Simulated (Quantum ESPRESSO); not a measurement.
Runs of Quantum ESPRESSO 7.5 on TlBi2. The structure is hexagonal, space group P6/mmm (No. 191). The conventional cell has a = 5.709 Å, b = 5.709 Å, c = 3.394 Å, α = 90.00°, β = 90.00°, γ = 120.00°. Bi (site symmetry -6m2) is surrounded by 5 Bi at 3.30 to 3.39 Å and 6 Tl at 3.71 Å. Tl (site symmetry 6/mmm) has 2 Tl at 3.39 Å and 12 Bi at 3.71 Å as nearest neighbours. The cell is a database's computed one.

| task | level | potentials or basis | cell | k mesh | SCF threshold | symmetry | mesh quality | gap on the mesh (eV) | pressure (GPa) | V0 of scaled cells (Å³/atom) | B0 (GPa) |
| --- | --- | --- | --- | --- | --- | --- | --- | --- | --- | --- | --- |
| single point | PBEsol | PseudoDojo 0.4.1 SR PBEsol standard | as given | 6 × 6 × 8 | 6e-10 Ry | - | not flagged | none | -1.9 | - | - |
| band structure | PBEsol | PseudoDojo 0.4.1 SR PBEsol standard | as given | 6 × 6 × 8 | 6e-10 Ry | - | not flagged | none | -1.9 | - | - |
| single point | PBEsol | PseudoDojo 0.4.1 SR PBEsol standard | atoms moved at random, drawn with an rms of 0.05 Å | 6 × 6 × 8 | 6e-10 Ry | - | not flagged | none | -1.9 | - | - |
| equation of state | PBEsol | PseudoDojo 0.4.1 SR PBEsol standard | as given | 6 × 6 × 8 | 6e-10 Ry | - | not flagged | - | - | (a) | 48 |
| equation of state | r2SCAN | SG15 PBE 1.2 | as given | 3 × 3 × 4 | 1e-08 Ry | off | coarse | - | - | 30.89 | 48 |

Alike in all rows: no spin polarisation; cutoff (eV) 898; smearing fermi-dirac 0.05 eV.

Q: Fill in the values left out.

A: (a) 30.58.

Caveats: some runs use coarse meshes; spin-orbit coupling is left out, which moves the levels of the heavy elements; the cell was scaled at fixed shape and fractional positions, which overstates the stiffness of a crystal with free parameters, most of all of layers and chains (some runs); some levels on the path didn't converge (some runs); the potentials were made for another functional, which shifts forces and pressure (some runs).

A k mesh can miss the band edges, and the runs leave out spin-orbit coupling on Bi, Tl.

A gap of «none» marks a metal or a gap under the smearing width.

Wall time of the runs with 3 atoms in the input: PBEsol single point (2 runs), 49 s to 2.5 min each; PBEsol band structure, 2.3 min; PBEsol equation of state, 5.3 min; r2SCAN equation of state, 8.8 min. They ran on 2 MPI ranks of Arm Neoverse V2. Launch command of the longest: `OMP_NUM_THREADS=1 mpirun -n 2 pw.x -nk 2 -in pw.in > pw.out`. This isn't a like-for-like benchmark. The hosts were shared with other jobs.
